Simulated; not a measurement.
## ZnPd: enthalpy under pressure, worked through

Theory: DFT PBE, scalar-relativistic, plane waves, PAW. Settings: 420 eV cutoff, 14×14×12 k-mesh, Gaussian smearing of 0.10 eV, no spin polarisation.

Starting point, cell and atoms relaxed:

```
CELL_PARAMETERS angstrom
2.90108 0.00000 0.00000
0.00000 2.90108 0.00000
0.00000 0.00000 3.42952
ATOMIC_POSITIONS crystal
Zn 0.50000 0.50000 0.50000
Pd 0.00000 0.00000 0.00000
```

Cell and atoms were relaxed at each target pressure within the start's symmetry (P4/mmm), at zero temperature; other phases can be more stable under pressure. H = E + PV with P the target; E is the free energy at the smearing used, whose derivative the pressure is, per atom and counted from zero pressure. The mesh named is that at zero pressure; some other pressures ran on another.

| P (GPa) | V (Å³/atom) | E − E0 (meV) | H − H0 (meV) |
| --- | --- | --- | --- |
| 0 | 14.432 | 0.0 | 0.0 |
| 1 | 14.337 | 0.3 | 89.8 |
| 4 | 14.054 | 4.5 | 355.4 |
| 12 | 13.440 | 34.5 | 1041.1 |
| 25 | 12.699 | 118.4 | 2099.9 |
| 50 | 11.719 | 342.4 | 3999.5 |
| 90 | 10.712 | 772.9 | 6790.0 |

Task: Thermodynamics gives dH/dP = V along a relaxed path. Integrate V over P by the trapezoid rule and compare with the computed enthalpies.

Result: With 1 eV/Å³ = 160.22 GPa, each step adds the mean volume times ΔP / 160.22:
```csv
P (GPa),∫V dP (meV),H − H0 (meV),difference (meV)
1,89.8,89.8,0.0
4,355.6,355.4,0.2
12,1042.0,1041.1,0.9
25,2102.4,2099.9,2.6
50,4007.4,3999.5,7.9
90,6807.4,6790.0,17.4
```

V(P) curves upward, so the trapezoid rule runs high; integrating a smooth curve through the same points puts that excess at about 17.3 meV at 90 GPa, against the 17.4 meV found.

Task: At 90 GPa, how much of the enthalpy change is stored energy and how much is the PV term?

Result: E rises by 773 meV/atom and PV is 90 × 10.712 / 160.22 = 6017 meV/atom, so PV makes 89 % of ΔH. So between rival structures at high pressure a small difference in volume can outweigh the difference in energy: 1 % of this volume is worth 60.2 meV/atom at this pressure.

Task: What bulk modulus do the lowest pressures give, and how is the compression shared among the axes?

Result: From the pressures that the runs reached, -0.94 GPa (14.530 Å³) and 0.93 GPa (14.337 Å³), B = −ΔP/Δln V = 1.87 / 0.0133 = 140 GPa, a mean over that range. The linear compressibilities −Δln(length)/ΔP are 2.13 along a, 2.13 along b, 2.89 along c (in TPa⁻¹). With fixed angles they add up to 1/B: 7.14 against 7.15. Softest: c, at 40 % of the volume change per axis.

Run times: 8 of the runs behind this (inputs of 2 atoms) took 27 to 74 s of wall time each (median 41 s), on one thread (processor not recorded). Among them: PBE cell relaxation, 46 s. Launch command of the longest: `dft run input.yaml --threads 1 --pin off --max-ram 1331MiB --backend cpu --events-out ev --progress --plain --runs-dir out`. The program was a development build.
